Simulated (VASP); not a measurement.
Runs of VASP 6.6.1 on SiO2 (Quartz). It takes space group P3_121 (No. 152, trigonal). Conventional cell: a = 4.916 Å, b = 4.916 Å, c = 5.409 Å, α = 90.00°, β = 90.00°, γ = 120.00°. Around Si (site symmetry 2) lie 4 O at 1.61 Å. Around O (site symmetry 1) lie 2 Si at 1.61 Å. 

```csv
task,level,potentials or basis,cell,cutoff (eV),gap on the mesh (eV),pressure (GPa),largest force (eV/Å)
relaxation of cell and atoms,PBEsol,"VASP PAW PBE potentials, release 64 (Si, O)",relaxed,600,(b),0.0,0.01
band structure,r2SCAN,"VASP PAW PBE potentials, release 64 (Si, O)","P3_121, 12.83 Å³/atom",520,6.48,-2.7,0.19
band structure,TB-mBJ,"VASP PAW PBE potentials, release 64 (Si, O)","P3_121, 12.83 Å³/atom",520,8.40,-,-
band structure,LDA,"VASP PAW LDA potentials, release 64 (Si, O)","P3_121, 12.83 Å³/atom",520,5.59,(a),0.22
```

Alike in all rows: no spin polarisation; k mesh 6 × 6 × 5; smearing gaussian 0.03 eV.

Q: Estimate the missing entries.

A: (a) -4.2; (b) 5.71.

Caveats: the PAW data sets were made with another functional, which shifts forces and pressure a little (some runs); an odd mesh through Γ misses points on the zone boundary, where band edges often lie (some runs).

Runs at the PBE level aren't shown here.

Wall times with 9 atoms in the input: PBEsol cell relaxation, 64 s; LDA band structure, 78 s; TB-mBJ band structure, 2.6 min; r2SCAN band structure, 4.2 min. They ran on 4 MPI ranks of Intel Xeon 6975P-C (Granite Rapids). Launch command: `mpirun -np 4 vasp_std > vasp.out`. The times give a sense of scale, and aren't a controlled comparison. The hosts were shared with other jobs, which can slow a run.
